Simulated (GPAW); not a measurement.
The system is BP.

```xyz
4
Lattice="3.1883 0.0000 0.0000 -1.5942 2.7612 0.0000 0.0000 0.0000 5.2901" Properties=species:S:1:pos:R:3 pbc="T T T"
P     0.0000    1.8408    1.9816
P     1.5942    0.9204    4.6267
B     0.0000    1.8408    0.0022
B     1.5942    0.9204    2.6472
```

Measurements of this composition are mostly on another form, of space group No. 216.

| Property | Result |
| --- | --- |
| Program | GPAW 26.7.0 |
| Task | relaxation of cell and atoms |
| Functional | revPBE |
| Dispersion | D4 |
| Potentials or basis | the program's PAW data sets (release 1.2.1) made for this functional |
| Cutoff | 800 eV |
| Basis | pw |
| k mesh | 7 × 7 × 4 |
| Occupations | fermi-dirac, width 0.05 eV |
| Spin | no spin polarisation |

At the start: pressure -6.5 GPa; volume 11.64 Å³/atom.

Q: How do energy, volume and symmetry change on relaxing?

A: Over 4 steps the energy falls by 9.1 meV/atom and the volume is 11.19 Å³/atom (-3.9 %); space group P6_3mc (No. 186, to 0.05 Å).

The path:
```
step  energy change (eV)  largest force (eV/Å)  pressure (GPa)  volume (Å³)
   1              0.0000                0.0155           -6.50        46.57
   2             -0.0088                0.0095           -5.73        46.34
   3             -0.0361                0.0176            0.24        44.71
   4             -0.0363                0.0061           -0.01        44.77
```

Final structure:
```
P B
1.0
     3.14702    0.00000    0.00000
    -1.57351    2.72540    0.00000
     0.00000    0.00000    5.21970
P B
2 2
Direct
  0.33333 0.66667 0.37440
  0.66667 0.33333 0.87440
  0.33333 0.66667 0.00060
  0.66667 0.33333 0.50060
```

Caveat: the real-space grid changes only in steps as the cell moves.

Cost: the revPBE+D4 cell relaxation behind this (4 atoms in its input) needed 2.9 min of wall time on one thread of Arm Neoverse V1. The host was shared with other jobs, which can slow a run.
